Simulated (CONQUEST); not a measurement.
## InAs under changes of volume

One of the cells (27.489 Å³/atom); the others are scaled copies at fixed shape and fractional positions:

```
In As
1.0
     4.26810    0.00000    0.00000
     0.00000    4.26810    0.00000
     0.00000    0.00000    6.03600
In As
2 2
Direct
  0.00000 0.00000 0.00000
  0.50000 0.50000 0.50000
  0.00000 0.50000 0.25000
  0.50000 0.00000 0.75000
```

| Quantity | Value |
| --- | --- |
| Program | CONQUEST 1.3 |
| Functional | PBE |
| Potentials or basis | PseudoDojo NC PBE, SZ, grid of 40 × 40 × 60 points |
| k mesh | 6 × 6 × 5 |
| Occupations | fermi-dirac, width 0.05 eV |
| Spin | no spin polarisation |

```csv
volume (Å³/atom),energy over the lowest point (meV/atom),pressure (GPa),gap on the mesh (eV)
25.840,165.91,13.4,0.58
26.389,124.27,11.0,0.43
26.939,89.16,9.4,0.28
27.489,59.62,7.9,0.14
28.039,35.14,6.5,none
28.588,?,?,?
29.138,0.00,3.9,none
```

Problem. What does the run at 28.588 Å³/atom give?

Solution. Energy over the lowest point 15.29 meV/atom; pressure 5.1 GPa; gap on the mesh none.

Worked out: A Birch-Murnaghan fit of order 3 (a polynomial in V^(-2/3)) to the other rows has no minimum within the range. It gives 15.51 meV/atom at 28.588 Å³/atom, against the run's 15.29, and -dE/dV = 5.1 GPa, against 5.1.

Energies are extrapolated to zero smearing.

Caveats: the atomic basis is small; the basis of atomic orbitals isn't converged, which shifts pressures, moduli and gaps; spin-orbit coupling is left out, which moves the levels of the heavy elements (some runs); an odd mesh through Γ misses points on the zone boundary, where band edges often lie (some runs); the run breaks the cell's symmetry a little (some runs).

A gap of «none» marks a metal or a gap under the smearing width.

Run times: 7 timed runs behind this (PBE equation of state) took 15 to 19 s of wall time each (median 16 s), on one thread of Intel Xeon 6975P-C (Granite Rapids). Launch command: `Conquest`. The hosts were shared with other jobs.
